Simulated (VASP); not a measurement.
# Nb4C3 (R-3m) in VASP: reference runs

Reference runs on Nb4C3: the cell as given.

Program: VASP 6.6.1. These are calculated values, not measurements. Logs are shortened: lines on timing, memory, paths and dates and some standing lists are left out, and cuts for length are marked.

**1. Starting point**

Symmetry: R-3m, No. 166, trigonal system. Conventional cell: a = 3.162 Å, b = 3.162 Å, c = 30.813 Å, α = 90.00°, β = 90.00°, γ = 120.00°. Around Nb (site symmetry 3m) lie 3 C at 2.18 Å. Nb (site symmetry 3m) is surrounded by 6 C at 2.24 to 2.27 Å. C (site symmetry 3m) has 6 Nb at 2.18 to 2.24 Å as nearest neighbours. Around C (site symmetry -3m) lie 6 Nb at 2.27 Å.

The cell comes from a database or a generator and needn't be the stable form of this composition.

**2. Single point, PBE**

INCAR reads:

```
ALGO = Normal
EDIFF = 1E-7
ENCUT = 520
GGA = PE
ISIF = 2
ISMEAR = -1
LASPH = T
LCHARG = F
LREAL = F
LWAVE = F
NBANDS = 41
NELM = 100
PREC = Accurate
SIGMA = 0.05
```

KPOINTS reads:

```
k-points
0
Gamma
  10 10 10
```

POSCAR reads:

```
Nb4C3
1.0
    1.5809190559      0.9127440425     10.2710388550
   -1.5809190559      0.9127440425     10.2710388550
    0.0000000000     -1.8254880850     10.2710388550
Nb C
4 3
Direct
    0.8754234300      0.8754234300      0.8754234300
    0.1245765700      0.1245765700      0.1245765700
    0.6228204500      0.6228204500      0.6228204500
    0.3771795500      0.3771795500      0.3771795500
    0.7527016100      0.7527016100      0.7527016100
    0.0000000000      0.0000000000      0.0000000000
    0.2472983900      0.2472983900      0.2472983900
```

Potentials or basis: VASP PAW PBE potentials, release 64 (Nb_sv, C).

Command:

```
cat potpaw_PBE.64/Nb_sv/POTCAR potpaw_PBE.64/C/POTCAR > POTCAR
mpirun -np 1 vasp_std > vasp.out
```

OUTCAR:

```text
EDIFF = 1E-7
   ENCUT = 520
   GGA = PE
   ISIF = 2
   ISMEAR = -1
   LASPH = T
   LREAL = F
   NELM = 100
   PREC = Accurate

 ion  position               nearest neighbor table
   1  0.875  0.875  0.875-   7 2.18   7 2.18   7 2.18
   2  0.125  0.125  0.125-   5 2.18   5 2.18   5 2.18
   3  0.623  0.623  0.623-   7 2.24   7 2.24   7 2.24   6 2.27   6 2.27   6 2.27
   4  0.377  0.377  0.377-   5 2.24   5 2.24   5 2.24   6 2.27   6 2.27   6 2.27
   5  0.753  0.753  0.753-   2 2.18   2 2.18   2 2.18   4 2.24   4 2.24   4 2.24
   6  0.000  0.000  0.000-   3 2.27   3 2.27   4 2.27   4 2.27   3 2.27   4 2.27
   7  0.247  0.247  0.247-   1 2.18   1 2.18   1 2.18   3 2.24   3 2.24   3 2.24

  LATTYP: Found a trigonal (rhomboedric) cell.
 ALAT       =    10.4320010501
 COS(alpha) =     0.9540681413

  Lattice vectors:

 A1 = (   1.5809190559,   0.9127440425,  10.2710388550)
 A2 = (  -1.5809190559,   0.9127440425,  10.2710388550)
 A3 = (   0.0000000000,  -1.8254880850,  10.2710388550)

Analysis of symmetry for initial positions (statically):
=====================================================================
 Subroutine PRICEL returns:
 Original cell was already a primitive cell.

 Routine SETGRP: Setting up the symmetry group for a
 trigonal (rhombohedral) supercell.

 Subroutine GETGRP returns: Found 12 space group operations
 (whereof 12 operations were pure point group operations)
 out of a pool of 12 trial point group operations.

The static configuration has the point symmetry D_3d.

Analysis of symmetry for dynamics (positions and initial velocities):
=====================================================================
 Subroutine PRICEL returns:
 Original cell was already a primitive cell.

 Routine SETGRP: Setting up the symmetry group for a
 trigonal (rhombohedral) supercell.

 Subroutine GETGRP returns: Found 12 space group operations
 (whereof 12 operations were pure point group operations)
 out of a pool of 12 trial point group operations.

The dynamic configuration has the point symmetry D_3d.

 Subroutine INISYM returns: Found 12 space group operations
 (whereof 12 operations are pure point group operations),
 and found     1 'primitive' translations

----------------------------------------------------------------------------------------

                                     Primitive cell

[... 98 lines left out ...]
   ENCUT  =  520.0 eV  38.22 Ry    6.18 a.u.  19.40 19.40 19.40*2*pi/ulx,y,z
   NELM   =    100;   NELMIN=  2; NELMDL= -5     # of ELM steps
   EDIFF  = 0.1E-06   stopping-criterion for ELM
   LREAL  =      F    real-space projection
   EDIFFG = 0.1E-05   stopping-criterion for IOM
   NSW    =      0    number of steps for IOM
   IBRION =     -1    ionic relax: 0-MD 1-quasi-New 2-CG
   NFREE  =      0    steps in history (QN), initial steepest desc. (CG)
   ISIF   =      2    stress and relaxation
   ISYM   =      2    0-nonsym 1-usesym 2-fastsym
   POTIM  = 0.5000    time-step for ionic-motion
   TEBEG  =    0.0;   TEEND  =   0.0 temperature during run
   PSTRESS=    0.0 pullay stress
   NELECT =      64.0000    total number of electrons
   NUPDOWN=      -1.0000    fix difference up-down
   EMIN   =  10.00;   EMAX   =-10.00  energy-range for DOS
   EFERMI =   0.00;   METHOD = LEGACY
   ISMEAR =    -1;   SIGMA  =   0.05  broadening in eV -4-tet -1-fermi 0-gaus
   EFERMI_NEDOS =   21; number of points for ismear=-14 and -15
   IALGO  =     38    algorithm
   IMIX   =      4    mixing-type and parameters
     AMIX     =   0.40;   BMIX     =  1.00
     AMIX_MAG =   1.60;   BMIX_MAG =  1.00
  volume/ion in A,a.u.               =      12.70        85.73
  Fermi-wavevector in a.u.,A,eV,Ry     =   1.467101  2.772419 29.284988  2.152386
  Thomas-Fermi vector in A             =   2.582759
   LORBIT       =      0    0 simple, 1 ext, 2 COOP (PROOUT), +10 PAW based schemes
   GGA     = PE    functional components
   LHFCALC =     F    Hartree Fock is set to
   AEXX    =    0.0000 exact exchange contribution
   IVDW    =     0    specifies the selected vdW correction
   LEPSILON=     F    determine dielectric tensor
   LRPA    =     F    only Hartree local field effects (RPA)
 non-spin polarized calculation
  energy-cutoff  :      520.00
  volume of cell :       88.93
 maximum number of plane-waves:      2412
 NGX is ok and might be reduce to    80
   NGX = 39   NGY = 39   NGZ = 39

 number of electron      63.9999998 magnetization

 Free energy of the ion-electron system (eV)
  ---------------------------------------------------
  ext. energy  EPLUGINS =         0.00000000
  ---------------------------------------------------
  free energy    TOTEN  =       -72.41336624 eV

  energy without entropy =      -72.38850588  energy(sigma->0) =      -72.40093606

 E-fermi :  11.4378     XC(G=0): -12.6944

 val. band max:       11.4322133235   @ k =   0.4000   0.4000   0.4000
 cond. band min:      11.4397922315   @ k =   0.5000   0.1000   0.1000
 fundamental gap:      0.0075789080
 Fermi energy:        11.4377989827

 k-point     1 :       0.0000    0.0000    0.0000
  band No.  band energies     occupation
      1     -44.1930      2.00000
      2     -44.1572      2.00000
      3     -43.4735      2.00000
      4     -43.4292      2.00000
      5     -20.5621      2.00000
      6     -20.2464      2.00000
[... 1045 lines left out ...]
     40      14.7600      0.00000
     41      14.7940      0.00000

 [... further k-points ...]
[... 5 lines left out ...]
  --------------------------------------------------------------------------------------
  -------------------------------------------------------------------------------------
  Total       -2.2046140     -2.2046140     -2.1181105      0.0000000     -0.0000000      0.0000000
  in kB      -39.7208808    -39.7208808    -38.1623336      0.0000000     -0.0000000      0.0000000
  external PRESSURE =     -39.2013651 kB  Pullay stress =       0.0000000 kB

 VOLUME and BASIS-vectors are now :
 -----------------------------------------------------------------------------
  energy-cutoff  :      520.00
  volume of cell :       88.93
      direct lattice vectors                 reciprocal lattice vectors
     1.580919056  0.912744042 10.271038855     0.316271727  0.182599567  0.032453712
    -1.580919056  0.912744042 10.271038855    -0.316271727  0.182599567  0.032453712
     0.000000000 -1.825488085 10.271038855     0.000000000 -0.365199133  0.032453712

 POSITION                                       TOTAL-FORCE (eV/Angst)
 -----------------------------------------------------------------------------------
      0.00000      0.00000     26.97452         0.000000     -0.000000      0.280895
      0.00000      0.00000      3.83859         0.000000     -0.000000     -0.280895
      0.00000      0.00000     19.19104         0.000000     -0.000000      0.005204
      0.00000      0.00000     11.62208         0.000000      0.000000     -0.005204
      0.00000      0.00000     23.19308         0.000000     -0.000000      0.023399
      0.00000      0.00000      0.00000         0.000000      0.000000     -0.000000
      0.00000      0.00000      7.62003         0.000000     -0.000000     -0.023399
 -----------------------------------------------------------------------------------
    total drift:                                0.000000      0.000000      0.000000

  FREE ENERGIE OF THE ION-ELECTRON SYSTEM (eV)
  ---------------------------------------------------
  free  energy   TOTEN  =       -72.4133662444 eV

  energy  without entropy=      -72.3885058798  energy(sigma->0) =      -72.40093606
```

OSZICAR:

```text
N       E                     dE             d eps       ncg     rms          rms(c)
DAV:   1     0.782712789431E+03    0.78271E+03   -0.34808E+04  9512   0.164E+03
DAV:   2    -0.127654344641E+02   -0.79548E+03   -0.77106E+03 11278   0.662E+02
DAV:   3    -0.804017189416E+02   -0.67636E+02   -0.66019E+02 16423   0.145E+02
DAV:   4    -0.842053742161E+02   -0.38037E+01   -0.37608E+01 15224   0.319E+01
DAV:   5    -0.844509512166E+02   -0.24558E+00   -0.24434E+00 15784   0.802E+00    0.231E+01
DAV:   6    -0.725888074353E+02    0.11862E+02   -0.76267E+01 13648   0.391E+01    0.682E+00
DAV:   7    -0.725085592249E+02    0.80248E-01   -0.68808E+00 15632   0.135E+01    0.435E+00
DAV:   8    -0.724392265545E+02    0.69333E-01   -0.10930E+00 13976   0.671E+00    0.321E+00
DAV:   9    -0.724105018095E+02    0.28725E-01   -0.27841E-01 15647   0.361E+00    0.119E+00
DAV:  10    -0.724127217201E+02   -0.22199E-02   -0.76426E-02 14376   0.172E+00    0.468E-01
DAV:  11    -0.724130785881E+02   -0.35687E-03   -0.88534E-03 14136   0.595E-01    0.273E-01
DAV:  12    -0.724133383482E+02   -0.25976E-03   -0.30383E-03 13512   0.353E-01    0.392E-02
DAV:  13    -0.724133685359E+02   -0.30188E-04   -0.18717E-04 16888   0.952E-02    0.166E-02
DAV:  14    -0.724133666839E+02    0.18520E-05   -0.14727E-05 17248   0.246E-02    0.732E-03
DAV:  15    -0.724133664340E+02    0.24990E-06   -0.15448E-06 16232   0.902E-03    0.290E-03
DAV:  16    -0.724133661669E+02    0.26703E-06   -0.28882E-07  9432   0.444E-03    0.668E-04
DAV:  17    -0.724133662444E+02   -0.77491E-07   -0.54816E-08  7864   0.232E-03
   1 F= -.72413366E+02 E0= -.72400936E+02  d E =-.248604E-01
```

Wall time 65 min (1 thread of Intel Xeon Platinum 8488C (Sapphire Rapids), shared host); peak memory 1.1 GiB.

Results:

```yaml
Free_energy: -72.4134 eV
Pressure: -3.9 GPa
Largest_force: 0.281 eV/Å
Band_gap_on_the_k_mesh: none (metal or under the smearing width)
```

Forces on the atoms (eV/Å):
```
Nb   0.000  0.000  0.281
Nb   0.000  0.000 -0.281
Nb   0.000  0.000  0.005
Nb   0.000  0.000 -0.005
C    0.000  0.000  0.023
C    0.000  0.000  0.000
C    0.000  0.000 -0.023
```

Levels at points of the mesh, in eV from the Fermi level:
```tsv
k point	band 29	band 30	band 31	band 32	band 33	band 34	band 35	band 36
(0.00, 0.00, 0.00)	-1.81	-0.83	-0.83	-0.65	0.40	0.40	0.95	0.95
(0.50, 0.00, 0.00)	-1.97	-1.55	-0.54	0.10	1.64	1.69	2.05	2.49
(0.50, 0.50, 0.00)	-2.13	-1.40	-0.65	0.26	1.16	2.23	2.55	2.56
(0.50, 0.50, 0.50)	-1.23	-1.22	-0.73	-0.73	-0.04	-0.04	0.68	0.68
```
